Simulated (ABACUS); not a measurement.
Crystal: TiRh.

```
CELL_PARAMETERS angstrom
2.98800 0.00000 0.00000
0.00000 2.98800 0.00000
0.00000 0.00000 3.35000
ATOMIC_POSITIONS crystal
Rh 0.00000 0.00000 0.00000
Ti 0.50000 0.50000 0.50000
```

```yaml
Program: ABACUS 3.10.1
Task: single point
Functional: PBE
Potentials_or_basis: PseudoDojo NC SR 0.4.1 PBE standard
Cutoff: 1211 eV
Density_cutoff: 4844 eV
Basis: plane waves
k_mesh: 9 × 9 × 8
Occupations: fermi-dirac, width 0.05 eV
Spin: no spin polarisation
```

On this cell: pressure 0.7 GPa; largest force under 0.003 eV/Å; band gap on the k mesh none (metal or under the smearing width).

The same run follows on a disturbed copy (atoms moved at random, drawn with an rms of 0.05 Å):

```xyz
2
Lattice="2.9880 0.0000 0.0000 0.0000 2.9880 0.0000 0.0000 0.0000 3.3500" Properties=species:S:1:pos:R:3 pbc="T T T"
Rh   -0.0199    0.0004    0.0289
Ti    1.4587    1.4967    1.7051
```

Problem. What changes?

Solution. The energy (extrapolated to zero smearing) moves by +0.2 meV/atom; pressure 0.7 GPa; largest force 0.062 eV/Å; band gap on the k mesh none (metal or under the smearing width).

Forces in eV/Å, atoms in the order of the input:
```
Rh  -0.061  0.009  0.005
Ti   0.061 -0.009 -0.005
```

Stress tensor (GPa, compression positive):
```
-0.21  0.00  0.00
 0.00 -0.19  0.00
 0.00  0.00  2.59
```

Timing: of two timed runs behind this (PBE single point; inputs of 2 atoms), the shorter needed 19 s of wall time and the longer 88 s, on 4 MPI ranks of Intel Xeon at 2.6 GHz (Ice Lake). Launch command: `OMP_NUM_THREADS=1 mpirun -np 4 abacus > log`. The hosts were shared, so the times are rough.
